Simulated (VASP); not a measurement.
Crystal: PrO2.

```
CELL_PARAMETERS angstrom
0.00000 2.69050 2.69050
2.69050 0.00000 2.69050
2.69050 2.69050 0.00000
ATOMIC_POSITIONS crystal
Pr 0.00000 0.00000 0.00000
O 0.75000 0.75000 0.75000
O 0.25000 0.25000 0.25000
```

```yaml
Program: VASP 6.6.1
Task: single point
Functional: PBE
Potentials_or_basis: VASP PAW PBE potentials, release 64 (Pr, O)
Cutoff: 520 eV
k_mesh: 9 × 9 × 9
Occupations: fermi-dirac, width 0.05 eV
Spin: collinear spin, ferromagnetic start
Starting_moments: "[2.0, 0.0, 0.0] μB"
```

On this cell: pressure 4.9 GPa; largest force zero by symmetry; net moment 1.00 μB per cell; site moments Pr +1.15; O -0.11 μB; band gap on the k mesh none (metal or under the smearing width).

The same run follows on a disturbed copy (atoms moved at random, drawn with an rms of 0.05 Å):

```xyz
3
Lattice="0.0000 2.6905 2.6905 2.6905 0.0000 2.6905 2.6905 2.6905 0.0000" Properties=species:S:1:pos:R:3 pbc="T T T"
Pr   -0.0414    0.0022   -0.0207
O     3.9879    4.0132    3.9981
O     1.3476    1.3828    1.3093
```

What does the disturbed cell give?

The energy (extrapolated to zero smearing) moves by -4.4 meV/atom; pressure 5.3 GPa; largest force 0.455 eV/Å; net moment 1.00 μB per cell; site moments Pr +1.13; O -0.10 μB; band gap on the k mesh none (metal or under the smearing width).

Forces on the atoms (eV/Å):
```
Pr   0.161  0.049 -0.142
O    0.155  0.264  0.045
O   -0.315 -0.314  0.098
```

Stress tensor (GPa, compression positive):
```
 5.39 -0.24 -0.39
-0.24  5.49 -0.35
-0.39 -0.35  5.14
```

The energy falls, though the first cell shows no forces: that form is unstable against this distortion, unless noise or another electronic state is at work.

Caveats: the magnetic or orbital state may not be the lowest; spin-orbit coupling is left out, which moves the levels of the heavy elements; without U or exact exchange the f levels are misplaced, which can close gaps and shift moments and volumes.

Cost: of two timed runs behind this (PBE single point; inputs of 3 atoms), the shorter needed 1.9 min of wall time and the longer 36 min, on one MPI rank of Intel Xeon Platinum 8488C (Sapphire Rapids). Launch command: `mpirun -np 1 vasp_std > vasp.out`. The hosts were shared with other jobs, which can slow a run.
